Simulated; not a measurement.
## BeNi: how the free axis answers a strain

BeNi, Pm-3m, a = 2.583 Å. The structure is a Materials Project entry; whether it is the stable form wasn't checked. The program: PBEsol, PAW, 420 eV, Γ-centred 16×16×16 mesh on 2 atoms, Gaussian smearing 0.10 eV; no spin polarisation. Series: uniaxial strain along a, with b, c and atoms relaxed; x is the strain in per cent. y is the change of c in per cent of 2.583 Å.

| x (%) | y (%) |
| --- | --- |
| -6.0 | ? |
| -4.0 | 1.46 |
| -2.0 | 0.79 |
| 0.0 | 0.00 |
| 2.0 | -0.91 |
| 4.0 | -1.71 |
| 6.0 | -2.36 |

Question: Fit y = c1 x + c2 x² to the other rows, say what c1 measures, and predict the missing y.

Answer: Least squares on the rows shown. y = −0.3898 x − 0.002850 x². So −c1 = 0.390 is Poisson's ratio for this pair of axes. With a term in x³ added, the coefficient of x becomes -0.4366, 12 % more, which shows how far this figure hangs on the form. At x = -6.0 the fit asked for gives 2.24 %. The run gave 2.09 %, so the fit is 0.15 % too high, within twice the rms miss on the fitted rows (0.08 %).

Wall time of the runs with 2 atoms in the input, where recorded: PBEsol single point, 2 s; PBEsol cell relaxation (6 runs), 22 to 34 s each. They ran on one thread (processor not recorded). The times give a sense of scale, and aren't a controlled comparison. The program was a development build.
